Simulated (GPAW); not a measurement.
Crystal: PtS.

```
Pt S
1.0
     3.49446    0.00000    0.00000
     0.00000    3.49446    0.00000
     0.00000    0.00000    6.11629
Pt S
2 2
Direct
  0.00000 0.50000 0.00000
  0.50000 0.00000 0.50000
  0.00000 0.00000 0.25000
  0.00000 0.00000 0.75000
```

The cell comes from a database or a generator and needn't be the stable form of this composition.

Base run:

| Item | Value |
| --- | --- |
| Program | GPAW 26.7.0 |
| Functional | PBEsol |
| Potentials or basis | PAW data sets generated in the run's folder for this functional |
| Cutoff | 600 eV |
| Basis | pw |
| k mesh | 6 × 6 × 4 |
| Occupations | fermi-dirac, width 0.05 eV |
| Spin | no spin polarisation |

Its results: band gap on the k mesh 0.34 eV, direct; pressure -2.8 GPa.

Question: The run is repeated on the same cell with these changes: functional from PBEsol to LDA; potentials or basis from PAW data sets generated in the run's folder for this functional to the program's PAW data sets (release 1.2.1) made for this functional. What comes out?

Answer: Band gap on the k mesh 0.30 eV, direct; pressure -6.4 GPa.

Caveats: spin-orbit coupling is left out, which moves the levels of the heavy elements.

Wall times with 4 atoms in the input: LDA band structure, 3.4 min; PBEsol band structure, 3.6 min. They ran on one thread of Arm Neoverse V1. This isn't a like-for-like benchmark. The hosts were shared with other jobs, which can slow a run.
